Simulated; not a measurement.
## Bands of HfSiSe

```
Hf Si Se
1.0
     3.63000    0.00000    0.00000
     0.00000    3.63000    0.00000
     0.00000    0.00000    8.32000
Hf Si Se
2 2 2
Direct
  0.00000 0.50000 0.25900
  0.50000 0.00000 0.74100
  0.00000 0.00000 0.00000
  0.50000 0.50000 0.00000
  0.00000 0.50000 0.61500
  0.50000 0.00000 0.38500
```

Atoms are numbered in the order listed.

The cell is COD entry 1538433, as deposited and not checked against the literature; nothing was relaxed.

Spin–orbit coupling is left out, though it moves levels of the heavy atoms by tenths of an eV or more.

All numbers below come from DFT, PBE, all-electron LAPW, scalar-relativistic.

Numerical set-up: a Γ-centred 7×7×3 k mesh, Fermi–Dirac smearing of 0.03 eV, basis error target 0.5 meV/atom, no spin polarisation.

Points in fractions of the reciprocal vectors of this cell: Γ (0, 0, 0), X (0, 0.5, 0), M (0.5, 0.5, 0), Z (0, 0, 0.5), R (0, 0.5, 0.5), A (0.5, 0.5, 0.5). The path joins them by straight lines in the order Γ–X–M–Γ–Z–R–A–Z–X; legs that retrace an earlier one aren't tabulated. Energies are in eV from the Fermi level.

**Question.** Is there a gap?

**Answer.** None at this level of theory (metallic, semimetallic, or a small gap that the functional closes).

**Question.** List the levels between -14 and 6.5 eV at the symmetry points.

**Answer.** 
Γ: -13.81, -12.78 (×4), -12.76 (×3), -12.76 (×4), -12.75 (×2), -12.72, -11.63, -5.82, -5.63, -3.91 (×2), -3.32, -2.62 (×2), -2.16, -1.75 (×2), -1.22, -0.29, 0.65, 1.45 (×2), 1.69, 1.91, 2.21, 3.88, 4.57 (×2), 4.68, 5.06, 5.17
X: -13.99 (×2), -12.77 (×4), -12.76 (×6), -12.75 (×4), -9.24 (×2), -6.85 (×2), -3.55 (×2), -3.34 (×2), -2.26 (×2), -0.73 (×2), 0.56 (×2), 2.17 (×2), 2.85 (×2), 3.23 (×2), 3.64 (×2), 4.07 (×2), 6.34 (×2)
M: -13.78 (×2), -12.78 (×4), -12.76 (×2), -12.76 (×4), -12.75 (×2), -12.70 (×2), -7.36 (×2), -6.53 (×2), -5.87 (×2), -4.53 (×2), -3.93 (×2), -2.28 (×2), 2.88 (×2), 3.10 (×2), 3.36 (×2), 3.50 (×2), 3.54 (×2), 5.84 (×2), 6.28 (×2)
Z: -13.91, -12.78 (×4), -12.76 (×3), -12.76 (×6), -12.73, -11.53, -6.64, -3.87 (×2), -3.47, -3.36, -3.23, -2.76 (×2), -2.37, -1.67 (×2), 0.59, 1.11, 1.51, 1.66 (×2), 1.80 (×2), 3.87, 3.97, 4.07 (×2), 4.46
R: -13.99 (×2), -12.77 (×4), -12.76 (×6), -12.75 (×4), -9.36 (×2), -6.40 (×2), -4.15 (×2), -3.58 (×2), -1.92 (×2), -0.49 (×2), 0.64 (×2), 1.78 (×2), 2.70 (×2), 3.45 (×2), 3.68 (×2), 4.91 (×2), 5.35 (×2)
A: -13.77 (×2), -12.78 (×4), -12.76 (×4), -12.76 (×2), -12.75 (×2), -12.70 (×2), -7.34 (×2), -6.55 (×2), -6.24 (×2), -3.93 (×2), -3.73 (×2), -2.28 (×2), 0.65 (×2), 3.30 (×2), 3.48 (×2), 3.54 (×2), 5.14 (×2), 5.80 (×2)

The run behind this (6 atoms in its input) took 2.5 min of wall time on 2 threads (processor not recorded). The program was a development build.
